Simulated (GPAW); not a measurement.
The system is As.

```
As
1.0
     1.88080    1.08588    3.51406
    -1.88080    1.08588    3.51406
     0.00000   -2.17176    3.51406
As
2
Direct
  0.22600 0.22600 0.22600
  0.77400 0.77400 0.77400
```

- Program: GPAW 26.7.0
- Task: relaxation of cell and atoms
- Functional: PBEsol
- Potentials or basis: PAW data sets generated in the run's folder for this functional
- Cutoff: 600 eV
- Basis: pw
- k mesh: 7 × 7 × 7
- Occupations: fermi-dirac, width 0.05 eV
- Spin: no spin polarisation

At the start: pressure 0.4 GPa; volume 21.53 Å³/atom.

**Question.** Where does the relaxation end?

**Answer.** Over 11 steps the energy falls by 11.7 meV/atom and the volume is 20.85 Å³/atom (-3.2 %); space group R-3m (No. 166, to 0.05 Å).

The path:
```
step  energy change (eV)  largest force (eV/Å)  pressure (GPa)  volume (Å³)
   1              0.0000                0.3870            0.41        43.06
   2             -0.0039                0.2810            0.01        43.11
   3             -0.0095                0.0160           -0.85        43.13
   4             -0.0107                0.0306           -0.90        43.02
   5             -0.0161                0.1540           -0.59        42.30
   6             -0.0190                0.1614            0.01        41.70
   7             -0.0208                0.0982            0.43        41.46
   8             -0.0221                0.0003            0.63        41.44
   9             -0.0227                0.0306            0.51        41.52
  10             -0.0232                0.0313            0.20        41.65
  11             -0.0233                0.0112            0.04        41.70
```

Final structure:
```
As
1.0
     1.89594    1.09462    3.34896
    -1.89594    1.09462    3.34896
     0.00000   -2.18924    3.34896
As
2
Direct
  0.23017 0.23017 0.23017
  0.76983 0.76983 0.76983
```

Caveat: the real-space grid changes only in steps as the cell moves.

Timing: the PBEsol cell relaxation behind this (2 atoms in its input) took 2.2 min on one thread of Arm Neoverse V2. The host was shared with other jobs, which can slow a run.
